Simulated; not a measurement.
SiH2Cl2 on the (100) surface of Si$_{3}$N$_{4}$, space group P6_3/m (No. 176), its top face closed with F (H on the anions), its bottom face closed with F (H on the anions) (top face towards +c; held atoms: 1, 2, 3, 4, 5, 6, 7, 8, 9, 10, 11, 12, 13, 14), one molecule per 44.4 Å². Starting structure (random tilt, lowest atom H over a top F site; the molecule's atoms stand last):

```yaml
crystal:
  lattice:
    - [5.82274, 0.00000, 0.00000]
    - [0.00000, 7.61868, 0.00000]
    - [0.00000, 0.00000, 29.33182]
  atoms:
    - { symbol: Si, position: [0.12554, 0.47095, 0.32767] }
    - { symbol: Si, position: [0.62554, 0.47095, 0.32767] }
    - { symbol: N, position: [0.37554, 0.00000, 0.34407] }
    - { symbol: N, position: [0.87554, 0.00000, 0.34407] }
    - { symbol: N, position: [0.37554, 0.36491, 0.34483] }
    - { symbol: N, position: [0.87554, 0.36491, 0.34483] }
    - { symbol: N, position: [0.12554, 0.67991, 0.35155] }
    - { symbol: N, position: [0.62554, 0.67991, 0.35155] }
    - { symbol: Si, position: [0.37554, 0.79014, 0.36682] }
    - { symbol: Si, position: [0.87554, 0.79014, 0.36682] }
    - { symbol: Si, position: [0.37554, 0.18080, 0.37990] }
    - { symbol: Si, position: [0.87554, 0.18080, 0.37990] }
    - { symbol: N, position: [0.12554, 0.18500, 0.41233] }
    - { symbol: N, position: [0.62554, 0.18500, 0.41233] }
    - { symbol: N, position: [0.37554, 0.81457, 0.42565] }
    - { symbol: N, position: [0.87554, 0.81457, 0.42565] }
    - { symbol: Si, position: [0.12554, 0.82361, 0.45828] }
    - { symbol: Si, position: [0.62554, 0.82361, 0.45828] }
    - { symbol: Si, position: [0.12554, 0.21542, 0.47123] }
    - { symbol: Si, position: [0.62554, 0.21542, 0.47123] }
    - { symbol: N, position: [0.37554, 0.32663, 0.48690] }
    - { symbol: N, position: [0.87554, 0.32663, 0.48690] }
    - { symbol: N, position: [0.12554, 0.64245, 0.49480] }
    - { symbol: N, position: [0.62554, 0.64245, 0.49480] }
    - { symbol: N, position: [0.12554, 0.00617, 0.49242] }
    - { symbol: N, position: [0.62554, 0.00617, 0.49242] }
    - { symbol: Si, position: [0.37554, 0.53508, 0.50988] }
    - { symbol: Si, position: [0.87554, 0.53508, 0.50988] }
    - { symbol: F, position: [0.12554, 0.48923, 0.27329] }
    - { symbol: F, position: [0.62554, 0.48923, 0.27329] }
    - { symbol: H, position: [0.37554, 0.01870, 0.30986] }
    - { symbol: H, position: [0.87554, 0.01870, 0.30986] }
    - { symbol: H, position: [0.12554, 0.98679, 0.52666] }
    - { symbol: H, position: [0.62554, 0.98679, 0.52666] }
    - { symbol: F, position: [0.37554, 0.51389, 0.56430] }
    - { symbol: F, position: [0.87554, 0.51389, 0.56430] }
    - { symbol: Cl, position: [0.04608, 0.26374, 0.68753] }
    - { symbol: Si, position: [0.38025, 0.35989, 0.67905] }
    - { symbol: Cl, position: [0.51452, 0.43210, 0.74256] }
    - { symbol: H, position: [0.52532, 0.22268, 0.65871] }
    - { symbol: H, position: [0.37554, 0.51389, 0.64885] }
```

Theory: DFT PBE+D3(BJ), scalar-relativistic, plane waves, PAW. Plane waves to 420 eV, a k mesh through Γ of 3×2×1 on the computed 41-atom cell and Gaussian smearing (0.05 eV); no spin polarisation. A dipole correction removes the field between periodic images along c.

E_ads is per molecule, from the clean relaxed slab and the free relaxed molecule; negative means bound; no zero-point or thermal terms, forces under 0.04 eV/Å, and the free molecule is spin-polarised where open-shell. Heights count from the highest slab atom.

(1) How strongly does it adsorb?

(2) Does the molecule survive, and how close does it come to the surface?

(3) How does the dipole along +c change?

Each end is the local minimum that its start leads to.

## Answers

(1) -0.46 eV.

(2) It stays whole. Its lowest atom lies 0.67 Å over the highest slab atom; shortest contacts H–H 2.34 Å.

(3) The dipole changes by +0.031 e·Å a cell.

Wall-clock times, where recorded: PBE+D3(BJ) cell relaxation (14 atoms), 19 s; PBE+D3(BJ) single point (3 runs, 5 to 41 atoms), 4.2 to 27 s each; PBE+D3(BJ) relaxation (4 runs, 5 to 41 atoms), 11 s to 20 min each. They ran on 4 threads of various Arm Neoverse and Intel Xeon processors. Launch command of the longest: `dft run input.yaml --threads 4 --pin off --max-ram 10240MiB --backend cpu --events-out ev --progress --plain --runs-dir out`. The times give a sense of scale, and aren't a controlled comparison. The hosts were shared, and the program was a development build.
